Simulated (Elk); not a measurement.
An Elk run on MgPd with settings drawn from a wide range, so not all are converged; totals and levels move with the basis, and no second program has checked them. Level of theory: DFT, AM05, all-electron APW+lo, Dirac cores, scalar-relativistic bands with second-variational spin-orbit coupling in Elk 11.2.3 with local patches. Elk's input is in atomic units.

Command: `OMP_NUM_THREADS=1 elk` The run took 0.03 s on 1 thread of Arm Neoverse N1 (shared host), peak memory 0.04 GiB.

```
tasks
  0
  110
  115
  10
  21

xctype
  30

rgkmax
  6.5

gmaxvr
  12

lmaxapw
  9

lmaxo
  7

lmaxi
  4

nrmtscf
  2

nempty
  4

epspot
  1e-06

epsengy
  1e-05

maxscl
  60

swidth
  0.0005

stype
  3

lradstp
  2

mixtype
  3

hmaxvr
  4

tforce
  .true.

spinorb
  .true.

sppath
  './'

avec
  5.97153455382 0.00000000000 0.00000000000
  0.00000000000 5.97153455382 0.00000000000
  0.00000000000 0.00000000000 5.97153455382

atoms
  2
  'Mg.in'
  1
  0.000000000000 0.000000000000 0.000000000000   0.000 0.000 0.000
  'Pd.in'
  1
  0.500000000000 0.500000000000 0.500000000000   0.000 0.000 0.000

ngridk
  5 5 5

wplot
  120 100 1
  -0.55 0.3

plot1d
  8 30
  0.0000000000 0.0000000000 0.0000000000
  0.0000000000 0.5000000000 0.0000000000
  0.5000000000 0.5000000000 0.0000000000
  0.0000000000 0.0000000000 0.0000000000
  0.5000000000 0.5000000000 0.5000000000
  0.0000000000 0.5000000000 0.0000000000
  0.5000000000 0.5000000000 0.5000000000
  0.5000000000 0.5000000000 0.0000000000
```

Muffin-tin radii in the species files: Mg 2.07, Pd 2.45 bohr.

The cell comes from COD entry 1538006, which wasn't checked; take it as a given geometry.

Problem. What does the run give?

Solution. It refused before any iteration.
```
Error(init0): requested spin-polarised run with spin-unpolarised
 exchange-correlation functional
```
